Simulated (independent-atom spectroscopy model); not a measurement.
# X-ray fluorescence of LiAl₃

Material: LiAl₃, density 2.286 g/cm³ (from a DFT-relaxed cell). Simulated primary fluorescence of a thick homogeneous sample (Sherman equation, xraylib cascade cross sections); no secondary enhancement or detector response. Only a fixed set of main lines is modelled (Kα, Kβ; from Sc Lℓ, Lη, Lα, Lβ1-4,6,15, Lγ1-3; from Gd Mα and Mβ, which are rough), and Siegbahn partners within 80 eV are merged at their weighted mean. Lines under 1 keV or 0.3 % are left out.

Conditions: 12 keV photons, incidence 60°, take-off 40° from the surface.

```csv
energy (keV),assignment,relative intensity,depth (μm)
1.487,"Al Kα1,2",100.0,7.1
1.554,"Al Kβ1,3",1.5,8.0
```

The depth is the 1/e sampling depth of each line in this geometry.

No peak is listed for Li: its lines are not excited, lie outside the range or fall under the cut.
